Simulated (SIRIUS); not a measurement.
A run of SIRIUS 7.12.0 is set up as follows.

File sirius.json:

```json
{
  "control": {
    "processing_unit": "cpu",
    "std_evp_solver_name": "lapack",
    "gen_evp_solver_name": "lapack",
    "verbosity": 2,
    "print_forces": true,
    "ortho_rf": true,
    "use_second_variation": true,
    "rmt_max": 3.0,
    "num_bands_to_print": 24,
    "save_wf": true
  },
  "parameters": {
    "electronic_structure_method": "full_potential_lapwlo",
    "xc_functionals": ["XC_GGA_X_PBE", "XC_GGA_C_PBE"],
    "core_relativity": "dirac",
    "valence_relativity": "iora",
    "num_fv_states": 41,
    "smearing": "fermi_dirac",
    "smearing_width": 0.0018374661,
    "pw_cutoff": 20,
    "gk_cutoff": 3.46,
    "lmax_apw": 10,
    "lmax_rho": 8,
    "lmax_pot": 8,
    "num_mag_dims": 0,
    "auto_rmt": 0,
    "ngridk": [8, 8, 4],
    "shiftk": [0, 0, 0],
    "num_dft_iter": 80,
    "energy_tol": 1e-07,
    "density_tol": 1e-05,
    "use_symmetry": true
  },
  "settings": {"tol_ne": 1e-10},
  "iterative_solver": {"type": "exact"},
  "mixer": {"type": "anderson", "beta": 0.5, "max_history": 8},
  "unit_cell": {
    "lattice_vectors": [[7.0306581664, 0.0, 0.0], [-3.5153290831, 6.0887285773, 0.0], [0.0, 0.0, 13.5082658911]],
    "atom_types": ["Nb", "Te"],
    "atom_files": {"Nb": "Nb.json", "Te": "Te.json"},
    "atoms": {
      "Nb": [[0.0, 0.0, 0.0]],
      "Te": [[0.3333333333, 0.6666666667, 0.25436777], [0.6666666667, 0.3333333333, 0.74563223]]
    }
  }
}
```

Nb.json

```json
{
  "name": "niobium",
  "symbol": "Nb",
  "number": 41,
  "mass": 92.90638,
  "rmin": 1e-06,
  "rmt": 2.54,
  "nrmt": 800,
  "rinf": 17.91,
  "core": "1s2s2p3s3p3d",
  "valence": [
    {"basis": [{"enu": 0.03, "dme": 0, "n": 0, "auto": 0}, {"enu": 0.03, "dme": 1, "n": 0, "auto": 0}]},
    {"l": 0, "n": 1, "basis": [{"enu": 0.13, "dme": 0, "n": 0, "auto": 0}]},
    {"l": 1, "n": 2, "basis": [{"enu": 0.13, "dme": 0, "n": 0, "auto": 0}]},
    {"l": 2, "n": 3, "basis": [{"enu": 0.13, "dme": 0, "n": 0, "auto": 0}]},
    {"l": 3, "n": 4, "basis": [{"enu": 0.13, "dme": 0, "n": 0, "auto": 0}]}
  ],
  "lo": [
    {"l": 0, "basis": [{"enu": 0.13, "dme": 0, "n": 0, "auto": 0}, {"enu": 0.13, "dme": 1, "n": 0, "auto": 0}]},
    {
      "l": 0,
      "basis": [{"enu": -1.8946, "dme": 0, "n": 4, "auto": 1}, {"enu": -1.8946, "dme": 1, "n": 4, "auto": 1}]
    },
    {
      "l": 0,
      "basis": [{"enu": -1.8946, "dme": 1, "n": 4, "auto": 1}, {"enu": 0.13, "dme": 0, "n": 0, "auto": 0}]
    },
    {"l": 0, "basis": [{"enu": 0.13, "dme": 0, "n": 0, "auto": 0}, {"enu": 2.61, "dme": 0, "n": 0, "auto": 0}]},
    {"l": 1, "basis": [{"enu": 0.13, "dme": 0, "n": 0, "auto": 0}, {"enu": 0.13, "dme": 1, "n": 0, "auto": 0}]},
    {
      "l": 1,
      "basis": [{"enu": -1.0222, "dme": 0, "n": 4, "auto": 1}, {"enu": -1.0222, "dme": 1, "n": 4, "auto": 1}]
    },
    {
      "l": 1,
      "basis": [{"enu": -1.0222, "dme": 1, "n": 4, "auto": 1}, {"enu": 0.13, "dme": 0, "n": 0, "auto": 0}]
    },
    {"l": 1, "basis": [{"enu": 0.13, "dme": 0, "n": 0, "auto": 0}, {"enu": 2.982, "dme": 0, "n": 0, "auto": 0}]},
    {"l": 2, "basis": [{"enu": 0.13, "dme": 0, "n": 0, "auto": 0}, {"enu": 0.13, "dme": 1, "n": 0, "auto": 0}]},
    {"l": 2, "basis": [{"enu": 0.13, "dme": 1, "n": 0, "auto": 0}, {"enu": 0.13, "dme": 2, "n": 0, "auto": 0}]},
    {"l": 2, "basis": [{"enu": 0.13, "dme": 0, "n": 0, "auto": 0}, {"enu": 2.548, "dme": 0, "n": 0, "auto": 0}]},
    {"l": 3, "basis": [{"enu": 0.13, "dme": 0, "n": 0, "auto": 0}, {"enu": 0.13, "dme": 1, "n": 0, "auto": 0}]},
    {"l": 3, "basis": [{"enu": 0.13, "dme": 0, "n": 0, "auto": 0}, {"enu": 2.827, "dme": 0, "n": 0, "auto": 0}]}
  ],
  "free_atom": [... radial grid and density of the free atom, the start of the SCF ...]
}
```

File Te.json:

```json
{
  "name": "tellurium",
  "symbol": "Te",
  "number": 52,
  "mass": 127.6,
  "rmin": 1e-06,
  "rmt": 2.54,
  "nrmt": 800,
  "rinf": 14.28,
  "core": "1s2s2p3s3p3d",
  "valence": [
    {"basis": [{"enu": 0.03, "dme": 0, "n": 0, "auto": 0}, {"enu": 0.03, "dme": 1, "n": 0, "auto": 0}]},
    {"l": 0, "n": 1, "basis": [{"enu": 0.0109, "dme": 0, "n": 0, "auto": 0}]},
    {"l": 1, "n": 2, "basis": [{"enu": 0.13, "dme": 0, "n": 0, "auto": 0}]},
    {"l": 2, "n": 3, "basis": [{"enu": 0.13, "dme": 0, "n": 0, "auto": 0}]},
    {"l": 3, "n": 4, "basis": [{"enu": 0.13, "dme": 0, "n": 0, "auto": 0}]}
  ],
  "lo": [
    {
      "l": 0,
      "basis": [{"enu": 0.0109, "dme": 0, "n": 0, "auto": 0}, {"enu": 0.0109, "dme": 1, "n": 0, "auto": 0}]
    },
    {
      "l": 0,
      "basis": [{"enu": -5.6539, "dme": 0, "n": 4, "auto": 1}, {"enu": -5.6539, "dme": 1, "n": 4, "auto": 1}]
    },
    {
      "l": 0,
      "basis": [{"enu": -5.6539, "dme": 1, "n": 4, "auto": 1}, {"enu": 0.0109, "dme": 0, "n": 0, "auto": 0}]
    },
    {
      "l": 0,
      "basis": [{"enu": 0.0109, "dme": 0, "n": 0, "auto": 0}, {"enu": 2.4909, "dme": 0, "n": 0, "auto": 0}]
    },
    {"l": 1, "basis": [{"enu": 0.13, "dme": 0, "n": 0, "auto": 0}, {"enu": 0.13, "dme": 1, "n": 0, "auto": 0}]},
    {
      "l": 1,
      "basis": [{"enu": -3.836, "dme": 0, "n": 4, "auto": 1}, {"enu": -3.836, "dme": 1, "n": 4, "auto": 1}]
    },
    {"l": 1, "basis": [{"enu": -3.836, "dme": 1, "n": 4, "auto": 1}, {"enu": 0.13, "dme": 0, "n": 0, "auto": 0}]},
    {"l": 1, "basis": [{"enu": 0.13, "dme": 0, "n": 0, "auto": 0}, {"enu": 2.982, "dme": 0, "n": 0, "auto": 0}]},
    {"l": 2, "basis": [{"enu": 0.13, "dme": 0, "n": 0, "auto": 0}, {"enu": 0.13, "dme": 1, "n": 0, "auto": 0}]},
    {
      "l": 2,
      "basis": [{"enu": -1.1802, "dme": 0, "n": 4, "auto": 1}, {"enu": -1.1802, "dme": 1, "n": 4, "auto": 1}]
    },
    {
      "l": 2,
      "basis": [{"enu": -1.1802, "dme": 1, "n": 4, "auto": 1}, {"enu": 0.13, "dme": 0, "n": 0, "auto": 0}]
    },
    {"l": 2, "basis": [{"enu": 0.13, "dme": 0, "n": 0, "auto": 0}, {"enu": 3.354, "dme": 0, "n": 0, "auto": 0}]},
    {"l": 3, "basis": [{"enu": 0.13, "dme": 0, "n": 0, "auto": 0}, {"enu": 0.13, "dme": 1, "n": 0, "auto": 0}]},
    {"l": 3, "basis": [{"enu": 0.13, "dme": 0, "n": 0, "auto": 0}, {"enu": 2.827, "dme": 0, "n": 0, "auto": 0}]}
  ],
  "free_atom": [... radial grid and density of the free atom, the start of the SCF ...]
}
```

The input sirius_start.json:

```json
{
  "control": {
    "processing_unit": "cpu",
    "std_evp_solver_name": "lapack",
    "gen_evp_solver_name": "lapack",
    "verbosity": 1,
    "print_forces": false,
    "ortho_rf": true,
    "use_second_variation": true,
    "rmt_max": 3.0,
    "num_bands_to_print": 24,
    "save_wf": false
  },
  "parameters": {
    "electronic_structure_method": "full_potential_lapwlo",
    "xc_functionals": ["XC_LDA_X", "XC_LDA_C_PW"],
    "core_relativity": "dirac",
    "valence_relativity": "iora",
    "num_fv_states": 41,
    "smearing": "fermi_dirac",
    "smearing_width": 0.0055123983,
    "pw_cutoff": 20,
    "gk_cutoff": 2.77,
    "lmax_apw": 10,
    "lmax_rho": 8,
    "lmax_pot": 8,
    "num_mag_dims": 0,
    "auto_rmt": 0,
    "ngridk": [3, 3, 2],
    "shiftk": [0, 0, 0],
    "num_dft_iter": 30,
    "energy_tol": 0.01,
    "density_tol": 0.05,
    "use_symmetry": true
  },
  "settings": {"tol_ne": 1e-10},
  "iterative_solver": {"type": "exact"},
  "mixer": {"type": "anderson", "beta": 0.5, "max_history": 8},
  "unit_cell": {
    "lattice_vectors": [[7.0306581664, 0.0, 0.0], [-3.5153290831, 6.0887285773, 0.0], [0.0, 0.0, 13.5082658911]],
    "atom_types": ["Nb", "Te"],
    "atom_files": {"Nb": "Nb.json", "Te": "Te.json"},
    "atoms": {
      "Nb": [[0.0, 0.0, 0.0]],
      "Te": [[0.3333333333, 0.6666666667, 0.25436777], [0.6666666667, 0.3333333333, 0.74563223]]
    }
  }
}
```

Potentials or basis: all-electron FP-LAPW, apw+lo standard.

Run with:

```sh
$ OMP_NUM_THREADS=1 sirius.scf --input=sirius_start.json --output=start.json
$ OMP_NUM_THREADS=1 sirius.scf --input=sirius.json --output=output.json --task=1
```

Question: Estimate the largest force.

Answer: 0.099 eV/Å.

Question: Estimate the band gap on the k mesh.

Answer: None (metal or under the smearing width).

Forces in eV/Å, atoms in the order of the input:
```
Te   0.000  0.000  0.099
Te   0.000  0.000 -0.099
Nb   0.000  0.000  0.000
```

 The run has no spin-orbit coupling, so splittings on Te are missing.

Cost: the PBE single point behind this (3 atoms in its input) needed 3.3 min on one thread of Arm Neoverse V1. The host was shared with other jobs, which can slow a run.
